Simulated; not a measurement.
Piezoelectric films for bulk acoustic wave filters

Plane-wave DFT, PBEsol, scalar-relativistic PAW potentials, cutoff 420 eV, no spin-orbit coupling; no spin polarisation. Relaxed polar crystals, polar axis along z; elastic and piezoelectric constants with ions relaxed at zero field, permittivity at fixed strain. A star marks a structure that wasn't matched here to a measured phase, so it may never have been made and needn't be stable; unstarred phases aren't always the most stable ones.

| crystal | atoms in primitive cell | e33, size (C/m²) | C33 (GPa) | ε33 | density (kg/m³) |
| --- | --- | --- | --- | --- | --- |
| Ga₂AsP (R3m)* | 4 | 0.204 | 158.4 | 14.02 | 4772 |
| GaN (P6_3mc) | 4 | 0.757 | 381.9 | 11.18 | 6113 |
| SiC (P6_3mc) | 4 | 0.481 | 544.1 | 11.45 | 3220 |
| AlN (P6_3mc) | 4 | 1.613 | 353.1 | 9.76 | 3253 |
| CdS (P6_3mc) | 4 | 0.407 | 94.7 | 10.08 | 4855 |

Problem. Give the thickness-mode coupling, the sound velocity along z and the film thickness for 2.4 GHz.

Solution. The field stiffens the wave: C^D = C33 + e33²/(ε33 ε₀), k_t² = e33²/(ε33 ε₀ C^D), v = √(C^D/ρ), ε₀ = 8.854×10⁻¹² F/m, and a free plate has its parallel resonance (open circuit) at t = v/2f.
| crystal | C^D (GPa) | k_t² (%) | v (m/s) | t (nm) |
| --- | --- | --- | --- | --- |
| AlN (P6_3mc) | 383.2 | 7.86 | 10853 | 2261 |
| CdS (P6_3mc) | 96.5 | 1.92 | 4459 | 929 |
| GaN (P6_3mc) | 387.7 | 1.50 | 7963 | 1659 |
| SiC (P6_3mc) | 546.4 | 0.42 | 13028 | 2714 |
| Ga₂AsP (R3m)* | 158.7 | 0.21 | 5767 | 1202 |

AlN (P6_3mc) couples most, with the largest e33 as well. The series resonance lies below the parallel one by a share of about 4k_t²/π², 3.2 % for AlN (P6_3mc), and that spacing sets a filter's bandwidth. Measured AlN films reach a k_t² of about 6.5 %. An e33 under 0.5 C/m², as in Ga₂AsP (R3m)*, SiC (P6_3mc), CdS (P6_3mc), is often what is left of a clamped-ion and an internal-strain part of opposite sign, so k_t², which goes as its square, can be off twofold or more there. Electrodes add mass, so a real film is thinner for the same frequency; losses, leakage and the temperature drift weren't computed.

Cost: about 160 core-minutes for the runs cited, on Oxide Virtual Turin-like Processor (Zen 5), Intel Xeon Platinum 8259CL (Skylake/Cascade Lake), AMD EPYC 7R43 (Zen 3) and other processors (shared hosts).